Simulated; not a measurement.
**VO, one cell by several methods**

```
V O
1.0
     0.00000    2.05565    2.05565
     2.05565    0.00000    2.05565
     2.05565    2.05565    0.00000
V O
1 1
Direct
  0.50000 0.50000 0.50000
  0.00000 0.00000 0.00000
```

Atoms are numbered in the order listed.

The cell comes from COD entry 1537725, which wasn't checked; take it as a given geometry. The listed cell was then made from it by scaling, straining or moving an atom.

Semilocal functionals without U often leave such compounds metallic or with too small a gap, and the real magnetic order may differ.

All numbers are computed: DFT, PBE, PAW with the program's default frozen-core files, scalar-relativistic; DFT, PBE, all-electron LAPW, scalar-relativistic.

For PAW: a Γ-centred 14×14×14 k mesh, Fermi–Dirac smearing of 0.05 eV, cutoff 420 eV, spin-polarised from start moments V1 1.5 μB (the moments died away, and the run ended non-magnetic). LAPW targets a basis error of 1 meV/atom. The runs share mesh, smearing and spin set-up. Plane-wave (PAW) pressures include the program's estimate of the Pulay term.

Stress and pressure are positive in compression.

The change that made this cell: volume scaled by 1.03.

```json
{"method": "PAW", "moment of the cell (μB)": "0.00", "site moments (μB)": "V1 0.00, O2 0.00", "symmetry operations kept": "48", "pressure (GPa)": "14.46"}
{"method": "LAPW", "moment of the cell (μB)": "0.25", "site moments (μB)": "V1 0.22, O2 0.01", "symmetry operations kept": "48", "pressure (GPa)": "14.59"}
```

(1) Can the differences be read as the error of the PAW files?

Results:

(1) No. The runs ended on different magnetic or orbital states, as the moments or the symmetry kept show, so the differences mix the choice of state with the method.

Of two timed runs behind this (inputs of 2 atoms), the shorter took 26 s of wall time and the longer 2.1 min, on one thread (processor not recorded). The program was a development build.
